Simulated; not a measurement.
TiAl3: the effect of functional

TiAl3:

```
CELL_PARAMETERS angstrom
-1.92376 1.92376 4.30902
1.92376 -1.92376 4.30902
1.92376 1.92376 -4.30902
ATOMIC_POSITIONS crystal
Ti 0.00000 0.00000 0.00000
Al 0.25000 0.75000 0.50000
Al 0.75000 0.25000 0.50000
Al 0.50000 0.50000 0.00000
```

The cell comes from a database or a generator and needn't be the stable form of this composition.

The cell isn't the ideal one: volume scaled by 1.02.

Alike in all runs:

* Program: an electronic-structure code
* Task: single point
* Potentials or basis: all-electron LAPW, scalar-relativistic
* Cutoff: 193 eV (chosen from the basis error)
* Basis error allowed: 0.002 eV/atom
* k mesh: 10 × 10 × 10
* Occupations: fermi-dirac, width 0.05 eV
* Spin: no spin polarisation

```csv
functional,pressure (GPa)
LDA,-5.5
PBEsol,?
r2SCAN,-2.0
```

Problem. What does the run with functional PBEsol give?

Solution. Pressure -2.6 GPa.

Wall times with 4 atoms in the input: PBEsol single point, 15 s; LDA single point, 16 s; r2SCAN single point, 16 s. They ran on 2 threads of Arm Neoverse V2. This isn't a like-for-like benchmark. The hosts were shared with other jobs. The program was a development build.
